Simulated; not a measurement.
Clean, relaxed (100) surface of InP, space group Fm-3m (No. 225) (top face towards +c; atoms held fixed, by place in the list: 1, 2, 3, 4, 5, 6, 7, 8):

```xyz
24
Lattice="7.7337 0.0000 0.0000 0.0000 7.7337 0.0000 0.0000 0.0000 22.4686" Properties=species:S:1:pos:R:3 pbc="T T T"
In    1.9334    1.9334    8.5000
In    1.9334    5.8003    8.5000
In    5.8003    1.9334    8.5000
In    5.8003    5.8003    8.5000
P     3.8669    3.8669    8.5000
P     3.8669    0.0000    8.5000
P     0.0000    3.8669    8.5000
P     0.0000    0.0000    8.5000
In    3.8669    3.8669   11.2622
In    3.8669    0.0000   11.2622
In    0.0000    3.8669   11.2622
In    0.0000    0.0000   11.2622
P     5.8003    5.8003   11.2080
P     5.8003    1.9334   11.2080
P     1.9334    5.8003   11.2080
P     1.9334    1.9334   11.2080
In    5.8003    5.8003   13.8830
In    5.8003    1.9334   13.8830
In    1.9334    5.8003   13.8830
In    1.9334    1.9334   13.8830
P     0.0000    0.0000   14.0401
P     0.0000    3.8669   14.0401
P     3.8669    0.0000   14.0401
P     3.8669    3.8669   14.0401
```

Computed with DFT PBE+D3(BJ), scalar-relativistic, plane waves, PAW. Settings: cutoff 420 eV, Γ-centred mesh 4×4×1 on the computed 24-atom cell, Gaussian smearing of 0.10 eV; no spin polarisation. A dipole correction removes the field between periodic images along c.

E_ads counts from the clean slab and the free adsorbate (spin-polarised where it has unpaired electrons); negative means bound. With the adsorbate the cell is lengthened along c to keep the vacuum.

(1) K (atom) is put at the hollow (In-In) at (0.00, 0.75) site, one adsorbate per 59.8 Å². What structure does it relax to?

Each end is the local minimum or symmetric point that its start leads to. The slab is only 5.5 Å thick, so the energies aren't converged with thickness.

The adsorbed runs have no spin polarisation, so weakly bound open-shell ends lie too high.

## Answers

(1) E_ads = -2.42 eV. Contacts: K–P 3.15 Å, K–P 3.15 Å, K–In 3.49 Å, K–In 3.49 Å.

```xyz
25
Lattice="7.7337 0.0000 0.0000 0.0000 7.7337 0.0000 0.0000 0.0000 24.4686" Properties=species:S:1:pos:R:3 pbc="T T T"
In    1.9334    1.9334    8.5000
In    1.9334    5.8003    8.5000
In    5.8003    1.9334    8.5000
In    5.8003    5.8003    8.5000
P     3.8669    3.8669    8.5000
P     3.8669    0.0000    8.5000
P     0.0000    3.8669    8.5000
P     0.0000    0.0000    8.5000
In    3.8669    3.8499   11.2592
In    3.8669    0.0170   11.2592
In    0.0000    3.8689   11.2402
In    0.0000   -0.0021   11.2402
P     5.8027    5.8003   11.2180
P     5.8177    1.9334   11.2515
P     1.9310    5.8003   11.2180
P     1.9160    1.9334   11.2515
In    5.7566    5.8003   13.8082
In    5.8092    1.9334   13.8999
In    1.9771    5.8003   13.8082
In    1.9246    1.9334   13.8999
P     0.0000   -0.0027   14.1983
P     0.0000    3.8695   14.1983
P     3.8669    0.0115   14.1453
P     3.8669    3.8554   14.1453
K     0.0000    5.8003   16.6875
```

The reference crystal is the rock-salt form of InP, which isn't its usual structure.

Wall times, where recorded: PBE+D3(BJ) cell relaxation (2 atoms), 4.3 s on 4 threads; PBE+D3(BJ) single point, 46 s on one thread; PBE+D3(BJ) relaxation (3 runs, 24 to 25 atoms), 99 s to 2 min each on 4 threads. They ran on various Arm Neoverse and Intel Xeon processors (where recorded). Launch command of the longest: `dft run input.yaml --threads 4 --pin off --max-ram 10240MiB --backend cpu --events-out ev --progress --plain --runs-dir out`. This isn't a like-for-like benchmark. Some hosts were shared with other jobs. The program was a development build.
